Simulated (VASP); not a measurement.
Write the native input for VASP 6.6.1 that does the following.

| Quantity | Value |
| --- | --- |
| Task | single point |
| Functional | PBE |
| Potentials or basis | VASP PAW PBE potentials, release 64 (Ge_d, S) |
| Cutoff | 520 eV |
| k mesh | 7 × 7 × 7 |
| Occupations | fermi-dirac, width 0.05 eV |
| Spin | no spin polarisation |
| Further INCAR settings | ALGO = Normal; EDIFF = 1e-07; NBANDS = 28 |

The structure of GeS lies in POSCAR:

```
GeS
1.0
    1.9341189539     -5.5289978241      0.0000000000
    1.9341189539      5.5289978241      0.0000000000
    0.0000000000      0.0000000000      3.8617507100
Ge S
2 2
Direct
    0.1383001500      0.8616998500      0.2500000000
    0.8616998500      0.1383001500      0.7500000000
    0.3509032800      0.6490967200      0.2500000000
    0.6490967200      0.3509032800      0.7500000000
```

Measurements of this composition are mostly on another form, of space group No. 62.

These files were run (other wordings do the same):

INCAR

```
ALGO     = Normal         # electronic algorithm
EDIFF    = 1E-7           # SCF threshold, eV
ENCUT    = 520            # plane-wave cutoff, eV
GGA      = PE             # functional
ISIF     = 2              # what is computed and relaxed
ISMEAR   = -1             # smearing method
LASPH    = T              # aspherical terms in the spheres
LCHARG   = F              # write CHGCAR
LREAL    = F              # projectors in reciprocal space
LWAVE    = F              # write WAVECAR
NBANDS   = 28             # bands
NELM     = 60             # most SCF steps
PREC     = Accurate       # precision mode
SIGMA    = 0.05           # smearing width, eV
```

KPOINTS

```
k-points
0
Gamma
  7 7 7
```

Potentials or basis: VASP PAW PBE potentials, release 64 (Ge_d, S).

The run is started by

```bash
$ cat potpaw_PBE.64/Ge_d/POTCAR potpaw_PBE.64/S/POTCAR > POTCAR
$ mpirun -np 1 vasp_std > vasp.out
```

Results of the run:

```yaml
Pressure: 1.5 GPa
Largest_force: 0.244 eV/Å
Band_gap_on_the_k_mesh: 0.79 eV, indirect (least direct gap 1.37 eV)
```

Caveat: an odd mesh through Γ misses points on the zone boundary, where band edges often lie.

Wall time 3.7 min on 1 thread of AMD EPYC 7R43 64-Core Processor (Zen 3), on a shared host, peak memory 0.26 GiB.
